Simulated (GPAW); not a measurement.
# As (R-3m) in GPAW: settings compared, part 2 of 2

GPAW 26.7.0. The steps go on from the part before.

### Step 3. Relaxation of cell and atoms, PBEsol+D3

Input file run.py:

```python
from ase import Atoms
from ase.calculators.mixing import SumCalculator
from ase.filters import FrechetCellFilter
from ase.io import write
from ase.optimize import FIRE
from dftd3.ase import DFTD3
from gpaw import GPAW, PW, setup_paths

setup_paths.insert(0, '.')

atoms = Atoms(['As', 'As'],
              cell=[[1.8807968987, 1.0858785957, 3.5140619945],
                    [-1.8807968987, 1.0858785957, 3.5140619945],
                    [0.0, -2.1717571915, 3.5140619945]],
              scaled_positions=[[0.226, 0.226, 0.226],
                                [0.774, 0.774, 0.774]],
              pbc=True)

calc = GPAW(mode=PW(600),
            xc='PBEsol',
            kpts={'size': (6, 6, 6), 'gamma': True},
            occupations={'name': 'fermi-dirac', 'width': 0.05},
            nbands=13,
            convergence={'density': 1e-05, 'energy': 1e-05},
            maxiter=150,
            txt='gpaw.txt')
atoms.calc = SumCalculator([calc, DFTD3(method='pbesol', damping='d3zero')])
opt = FIRE(FrechetCellFilter(atoms), trajectory='relax.traj', logfile='-')
done = opt.run(fmax=0.02, steps=60)
calc.write('gs.gpw')
write('result.traj', atoms)
print('Converged:', done)
print('Cell:', atoms.cell.cellpar().round(4))
print('Volume:', round(atoms.get_volume(), 4))
print(atoms.get_scaled_positions().round(5))
```

Potentials or basis: PAW data sets generated in the run's folder for this functional, pw.

Command:

```sh
$ gpaw-setup -f PBEsol As
$ OMP_NUM_THREADS=1 python run.py
```

gpaw.txt:

```text
__  _  _
 | _ |_)|_||  |
 |__||  | ||/\| - 26.7.0

Input parameters:
  mode=PW(ecut=600.0),
  convergence={'density': 1e-05, 'energy': 1e-05},
  kpts=MonkhorstPack(size=(6, 6, 6), gamma=True),
  maxiter=150,
  nbands=13,
  occupations=Occupations(name='fermi-dirac', width=0.05),
  xc=XC(name='PBEsol')

Diagonalizing LCAO Hamiltonian
Converting LCAO to pw mode

       As

       As

Atoms  # Å, Bohr magnetons
|   | symbol |         x |         y |        z |    initial magnetic moments |
|---|--------|-----------|-----------|----------|-----------------------------|
| 0 |     As | -0.000000 | -0.000000 | 2.382534 | ( 0.0000,  0.0000,  0.0000) |
| 1 |     As |  0.000000 | -0.000000 | 8.159652 | ( 0.0000,  0.0000,  0.0000) |
[... 1425 lines left out ...]
       As

       As

Atoms  # Å, Bohr magnetons
|   | symbol |        x |         y |        z |    initial magnetic moments |
|---|--------|----------|-----------|----------|-----------------------------|
| 0 |     As | 0.000000 | -0.000000 | 2.330125 | ( 0.0000,  0.0000,  0.0000) |
| 1 |     As | 0.000000 | -0.000000 | 7.796639 | ( 0.0000,  0.0000,  0.0000) |

Unit cell  # Å
| periodic |         x |         y |        z |  lengths |    angles |
|----------|-----------|-----------|----------|----------|-----------|
|      yes |  1.875422 |  1.082775 | 3.375588 | 4.010512 | 55.760686 |
|      yes | -1.875422 |  1.082775 | 3.375588 | 4.010512 | 55.760686 |
|      yes |  0.000000 | -2.165551 | 3.375588 | 4.010512 | 55.760686 |

Number of symmetries: 12
Symmetry operations  # r_c * U_cc + t_c -> r_c
|    | kind |            matrix            |
|----|------|------------------------------|
|  0 |  E   |  1, 0, 0,  0, 1, 0,  0, 0, 1 |
|  1 |  σ   |  1, 0, 0,  0, 0, 1,  0, 1, 0 |
|  2 |  σ   |  0, 1, 0,  1, 0, 0,  0, 0, 1 |
|  3 |  C3  |  0, 1, 0,  0, 0, 1,  1, 0, 0 |
|  4 |  C3  |  0, 0, 1,  1, 0, 0,  0, 1, 0 |
|  5 |  σ   |  0, 0, 1,  0, 1, 0,  1, 0, 0 |
|  6 |  C2  |  0, 0,-1,  0,-1, 0, -1, 0, 0 |
|  7 |  S6  |  0, 0,-1, -1, 0, 0,  0,-1, 0 |
[... 176 lines left out ...]
       As

       As

Atoms  # Å, Bohr magnetons
|   | symbol |        x |         y |        z |    initial magnetic moments |
|---|--------|----------|-----------|----------|-----------------------------|
| 0 |     As | 0.000000 | -0.000000 | 2.310318 | ( 0.0000,  0.0000,  0.0000) |
| 1 |     As | 0.000000 | -0.000000 | 7.712841 | ( 0.0000,  0.0000,  0.0000) |

Unit cell  # Å
| periodic |         x |         y |        z |  lengths |    angles |
|----------|-----------|-----------|----------|----------|-----------|
|      yes |  1.877696 |  1.084088 | 3.341053 | 3.982916 | 56.255286 |
|      yes | -1.877696 |  1.084088 | 3.341053 | 3.982916 | 56.255286 |
|      yes |  0.000000 | -2.168176 | 3.341053 | 3.982916 | 56.255286 |

Number of symmetries: 12
Symmetry operations  # r_c * U_cc + t_c -> r_c
|    | kind |            matrix            |
|----|------|------------------------------|
|  0 |  E   |  1, 0, 0,  0, 1, 0,  0, 0, 1 |
|  1 |  σ   |  1, 0, 0,  0, 0, 1,  0, 1, 0 |
|  2 |  σ   |  0, 1, 0,  1, 0, 0,  0, 0, 1 |
|  3 |  C3  |  0, 1, 0,  0, 0, 1,  1, 0, 0 |
|  4 |  C3  |  0, 0, 1,  1, 0, 0,  0, 1, 0 |
|  5 |  σ   |  0, 0, 1,  0, 1, 0,  1, 0, 0 |
|  6 |  C2  |  0, 0,-1,  0,-1, 0, -1, 0, 0 |
|  7 |  S6  |  0, 0,-1, -1, 0, 0,  0,-1, 0 |
[... 310 lines left out ...]
convergence criteria:
- Maximum integral of absolute [dens]ity change: 1e-05 electrons / valence electron
- Maximum [total energy] change in last 3 cyles: 1e-05 eV / valence electron
- Maximum integral of absolute [eigenst]ate change: 4e-08 eV^2 / valence electron
maximum number of iterations: 150

SCF iterations
|iter     | |      energy | eigst |  dens |
|---------|-|-------------|-------|-------|
|iter:   1| |  -10.233115 | -5.43 |       |
|iter:   2| |  -10.233114 | -8.06c| -3.41 |
|iter:   3| |  -10.233106c| -7.02 | -3.44 |
|iter:   4| |  -10.233106c| -7.56c| -4.25 |
|iter:   5| |  -10.233106c| -8.23c| -4.77 |
|iter:   6| |  -10.233106c| -8.80c| -5.35c|

Converged in 6 steps
Energy contributions relative to reference atoms: (reference = -122918.886158)

Energy contributions:
  Kinetic:          19.270209
  Coulomb:         -18.363312
  Zero:             -0.024252
  External:          0.000000
  Xc:              -11.114484
  Entropy:          -0.002533
  Spinorbit:         0.000000
  ----------------------------
  Free energy:     -10.234372
  Extrapolated:    -10.233106
[... 173 lines left out ...]
convergence criteria:
- Maximum integral of absolute [dens]ity change: 1e-05 electrons / valence electron
- Maximum [total energy] change in last 3 cyles: 1e-05 eV / valence electron
- Maximum integral of absolute [eigenst]ate change: 4e-08 eV^2 / valence electron
maximum number of iterations: 150

SCF iterations
|iter     | |      energy | eigst |  dens |
|---------|-|-------------|-------|-------|
|iter:   1| |  -10.233546 | -4.81 |       |
|iter:   2| |  -10.233542 | -7.46c| -3.11 |
|iter:   3| |  -10.233517c| -6.43 | -3.14 |
|iter:   4| |  -10.233516c| -7.76c| -3.95 |
|iter:   5| |  -10.233516c| -8.13c| -4.48 |
|iter:   6| |  -10.233516c| -8.69c| -5.02c|

Converged in 6 steps
Energy contributions relative to reference atoms: (reference = -122918.886158)

Energy contributions:
  Kinetic:          19.188656
  Coulomb:         -18.298505
  Zero:             -0.024096
  External:          0.000000
  Xc:              -11.098317
  Entropy:          -0.002507
  Spinorbit:         0.000000
  ----------------------------
  Free energy:     -10.234770
  Extrapolated:    -10.233516
[... 1601 lines left out ...]
convergence criteria:
- Maximum integral of absolute [dens]ity change: 1e-05 electrons / valence electron
- Maximum [total energy] change in last 3 cyles: 1e-05 eV / valence electron
- Maximum integral of absolute [eigenst]ate change: 4e-08 eV^2 / valence electron
maximum number of iterations: 150

SCF iterations
|iter     | |      energy | eigst |  dens |
|---------|-|-------------|-------|-------|
|iter:   1| |  -10.238160 | -7.57c|       |
|iter:   2| |  -10.238160 | -8.94c| -4.42 |
|iter:   3| |  -10.238160c| -7.87c| -4.46 |
|iter:   4| |  -10.238160c| -8.89c| -5.26c|

Converged in 4 steps
Energy contributions relative to reference atoms: (reference = -122918.886158)

Energy contributions:
  Kinetic:          18.184915
  Coulomb:         -17.511037
  Zero:             -0.022624
  External:          0.000000
  Xc:              -10.888368
  Entropy:          -0.002091
  Spinorbit:         0.000000
  ----------------------------
  Free energy:     -10.239205
  Extrapolated:    -10.238160
[... 173 lines left out ...]
convergence criteria:
- Maximum integral of absolute [dens]ity change: 1e-05 electrons / valence electron
- Maximum [total energy] change in last 3 cyles: 1e-05 eV / valence electron
- Maximum integral of absolute [eigenst]ate change: 4e-08 eV^2 / valence electron
maximum number of iterations: 150

SCF iterations
|iter     | |      energy | eigst |  dens |
|---------|-|-------------|-------|-------|
|iter:   1| |  -10.238143 | -6.98 |       |
|iter:   2| |  -10.238143 | -8.32c| -4.12 |
|iter:   3| |  -10.238142c| -8.51c| -4.16 |
|iter:   4| |  -10.238142c| -8.85c| -4.98 |
|iter:   5| |  -10.238142c| -9.45c| -5.45c|

Converged in 5 steps
Energy contributions relative to reference atoms: (reference = -122918.886158)

Energy contributions:
  Kinetic:          18.195835
  Coulomb:         -17.519795
  Zero:             -0.022987
  External:          0.000000
  Xc:              -10.890150
  Entropy:          -0.002091
  Spinorbit:         0.000000
  ----------------------------
  Free energy:     -10.239188
  Extrapolated:    -10.238142
[... 173 lines left out ...]
convergence criteria:
- Maximum integral of absolute [dens]ity change: 1e-05 electrons / valence electron
- Maximum [total energy] change in last 3 cyles: 1e-05 eV / valence electron
- Maximum integral of absolute [eigenst]ate change: 4e-08 eV^2 / valence electron
maximum number of iterations: 150

SCF iterations
|iter     | |      energy | eigst |  dens |
|---------|-|-------------|-------|-------|
|iter:   1| |  -10.238118 | -6.64 |       |
|iter:   2| |  -10.238118 | -7.99c| -3.96 |
|iter:   3| |  -10.238117c| -8.18c| -3.99 |
|iter:   4| |  -10.238117c| -8.53c| -4.82 |
|iter:   5| |  -10.238117c| -9.14c| -5.30c|

Converged in 5 steps
Energy contributions relative to reference atoms: (reference = -122918.886158)

Energy contributions:
  Kinetic:          18.210329
  Coulomb:         -17.531753
  Zero:             -0.022932
  External:          0.000000
  Xc:              -10.892716
  Entropy:          -0.002092
  Spinorbit:         0.000000
  ----------------------------
  Free energy:     -10.239163
  Extrapolated:    -10.238117
[... 31 lines left out ...]
Forces  # eV/Ang
|        x |        y |        z |
|----------|----------|----------|
| -0.00000 | -0.00000 |  0.00079 |  # As   0
|  0.00000 |  0.00000 | -0.00079 |  # As   1

# Writing to gs.gpw (mode='')
```

Results:

* Free energy: -10.6402 eV
* Relaxed volume: 20.66 Å³/atom
* Relaxed cell: a = 3.994 Å, b = 3.994 Å, c = 3.994 Å, α = 56.43°, β = 56.43°, γ = 56.43°
* Space group after relaxing (to 0.05 Å): R-3m (No. 166)
* Energy gained by relaxing: 12.9 meV/atom
* Ionic steps: 21
* Pressure after relaxing: -0.1 GPa
* Largest force after relaxing: 0.014 eV/Å
* Band gap on the k mesh: none (metal or under the smearing width)
* Dispersion energy per atom: -0.201 eV

Forces on the atoms (eV/Å):
```
As   0.000  0.000 -0.014
As   0.000  0.000  0.014
```

The path:
```csv
step,energy change (eV),largest force (eV/Å),pressure (GPa),volume (Å³)
1,0.0000,0.3011,-0.79,43.06
2,-0.0024,0.2593,-0.84,42.99
3,-0.0065,0.1861,-0.89,42.85
4,-0.0110,0.1000,-0.90,42.63
5,-0.0154,0.0254,-0.79,42.32
6,-0.0192,0.0188,-0.55,41.94
7,-0.0221,0.0333,-0.16,41.53
8,-0.0238,0.0320,0.31,41.13
9,-0.0241,0.0333,0.71,40.81
10,-0.0242,0.0347,0.68,40.82
11,-0.0244,0.0370,0.61,40.86
12,-0.0246,0.0400,0.53,40.90
13,-0.0249,0.0428,0.42,40.96
14,-0.0252,0.0447,0.30,41.03
15,-0.0254,0.0444,0.17,41.11
16,-0.0256,0.0409,0.05,41.18
17,-0.0257,0.0322,-0.07,41.26
18,-0.0258,0.0167,-0.15,41.33
19,-0.0258,0.0163,-0.15,41.33
20,-0.0258,0.0154,-0.14,41.33
21,-0.0258,0.0140,-0.13,41.32
```

Final structure:
```yaml
crystal:
  lattice:
    - [1.88808, 1.09009, 3.34628]
    - [-1.88808, 1.09009, 3.34628]
    - [0.00000, -2.18017, 3.34628]
  atoms:
    - { symbol: As, position: [0.22990, 0.22990, 0.22990] }
    - { symbol: As, position: [0.77010, 0.77010, 0.77010] }
```

Caveat: the real-space grid changes only in steps as the cell moves; pairwise dispersion overbinds metals, which lowers pressure and volume.

### Step 4. Single point, HSE06

Input file run.py:

```python
import spglib
from ase import Atoms
from ase.dft.bandgap import bandgap
from ase.io import read, write
from ase.parallel import parprint
from gpaw import GPAW, PW

atoms = read('As.cif')
cell, positions, numbers = spglib.find_primitive(
    (atoms.cell[:], atoms.get_scaled_positions(), atoms.numbers), symprec=1e-4)
atoms = Atoms(numbers, cell=cell, scaled_positions=positions, pbc=True)

calc = GPAW(mode=PW(500),
            xc='HSE06',
            kpts={'size': (3, 3, 3), 'gamma': True},
            occupations={'name': 'fermi-dirac', 'width': 0.05},
            nbands=10,
            convergence={'density': 1e-05, 'energy': 1e-05},
            symmetry={'point_group': False},
            maxiter=60,
            txt='gpaw.txt')
atoms.calc = calc
energy = atoms.get_potential_energy()
forces = atoms.get_forces()
calc.write('gs.gpw')
write('result.traj', atoms)
parprint(f'Energy: {energy:.6f} eV')
parprint('Forces (eV/A):')
parprint(forces.round(4))
parprint('Fermi level:', round(calc.get_fermi_level(), 4), 'eV')
parprint(f'Gap: {bandgap(calc)[0]:.4f} eV, direct: {bandgap(calc, direct=True)[0]:.4f} eV')
```

Input file As.cif:

```cif
data_As
_cell_length_a 3.76159380
_cell_length_b 3.76159380
_cell_length_c 10.54218598
_cell_angle_alpha 90.00000000
_cell_angle_beta 90.00000000
_cell_angle_gamma 120.00000000
_space_group_name_H-M_alt 'R-3m'
_space_group_name_Hall '-R 3 2"'
_space_group_IT_number 166
loop_
_space_group_symop_operation_xyz
'x,y,z'
'-x,-y,-z'
'-y,x-y,z'
'y,-x+y,-z'
'-x+y,-x,z'
'x-y,x,-z'
'y,x,-z'
'-y,-x,z'
'x-y,-y,-z'
'-x+y,y,z'
'-x,-x+y,-z'
'x,x-y,z'
'x+2/3,y+1/3,z+1/3'
'-x+2/3,-y+1/3,-z+1/3'
'-y+2/3,x-y+1/3,z+1/3'
'y+2/3,-x+y+1/3,-z+1/3'
'-x+y+2/3,-x+1/3,z+1/3'
'x-y+2/3,x+1/3,-z+1/3'
'y+2/3,x+1/3,-z+1/3'
'-y+2/3,-x+1/3,z+1/3'
'x-y+2/3,-y+1/3,-z+1/3'
'-x+y+2/3,y+1/3,z+1/3'
'-x+2/3,-x+y+1/3,-z+1/3'
'x+2/3,x-y+1/3,z+1/3'
'x+1/3,y+2/3,z+2/3'
'-x+1/3,-y+2/3,-z+2/3'
'-y+1/3,x-y+2/3,z+2/3'
'y+1/3,-x+y+2/3,-z+2/3'
'-x+y+1/3,-x+2/3,z+2/3'
'x-y+1/3,x+2/3,-z+2/3'
'y+1/3,x+2/3,-z+2/3'
'-y+1/3,-x+2/3,z+2/3'
'x-y+1/3,-y+2/3,-z+2/3'
'-x+y+1/3,y+2/3,z+2/3'
'-x+1/3,-x+y+2/3,-z+2/3'
'x+1/3,x-y+2/3,z+2/3'
loop_
_atom_site_label
_atom_site_type_symbol
_atom_site_symmetry_multiplicity
_atom_site_Wyckoff_symbol
_atom_site_fract_x
_atom_site_fract_y
_atom_site_fract_z
_atom_site_occupancy
As1 As 6 c 0.0000000000 0.0000000000 0.2260000000 1
```

Potentials or basis: GPAW PAW data sets (gpaw-data 1.2.1), pw.

Command:

```sh
$ OMP_NUM_THREADS=1 mpirun -n 4 gpaw python run.py
```

Hardware: 4 MPI ranks of Arm Neoverse V2, shared host.

The run converged. Its results:

| Property | Result |
| --- | --- |
| Free energy | -34.9428 eV |
| Largest force | 0.196 eV/Å |
| Band gap on the k mesh | 1.61 eV, indirect (least direct gap 2.19 eV) |

Forces on the atoms (eV/Å):
```
As   0.000  0.000 -0.196
As   0.000  0.000  0.196
```

Levels at points of the mesh, in eV from the valence-band top:
| k point | band 2 | band 3 | band 4 | band 5 | band 6 |
| --- | --- | --- | --- | --- | --- |
| (0.00, 0.00, 0.00) | -5.73 | -2.23 | -1.72 | -1.72 | 2.80 |

Caveat: the k mesh is coarse (spacing up to 0.67 Å⁻¹), so the values aren't converged, least of all with exact exchange; exact exchange converges slowly with the k mesh, and this mesh is small; the PAW data sets were made with another functional, which shifts forces and pressure a little; an odd mesh through Γ misses points on the zone boundary, where band edges often lie.

### Step 5. Overview

```csv
task,level,potentials or basis,cell,k mesh,cutoff (eV),maxiter,optimizer,fmax,max steps,ranks,mesh quality,gap on the mesh (eV),pressure (GPa),relaxed volume (Å³/atom),largest force (eV/Å)
relaxation of cell and atoms,r2SCAN,"GPAW PAW data sets (gpaw-data 1.2.1), pw",relaxed,6 × 6 × 6,600,150,FIRE,0.05 eV/Å,100,-,not flagged,none,0.0,22.05,0.03
relaxation of cell and atoms,PBEsol+D3,"PAW data sets generated in the run's folder for this functional, pw",relaxed,6 × 6 × 6,600,150,FIRE,0.02 eV/Å,60,-,not flagged,none,-0.1,20.66,0.01
single point,HSE06,"GPAW PAW data sets (gpaw-data 1.2.1), pw",as given,3 × 3 × 3,500,60,-,-,-,4,coarse,1.61,-,-,0.20
```

Alike in all rows: no spin polarisation; smearing fermi-dirac 0.05 eV.

Caveats: some runs use coarse meshes; the real-space grid changes only in steps as the cell moves (some runs); the PAW data sets were made with another functional, which shifts forces and pressure a little (some runs); pairwise dispersion overbinds metals, which lowers pressure and volume (some runs); exact exchange converges slowly with the k mesh, and this mesh is small (some runs); an odd mesh through Γ misses points on the zone boundary, where band edges often lie (some runs).

Total energies depend on the potentials used, so only differences within one code and one set of settings carry meaning.
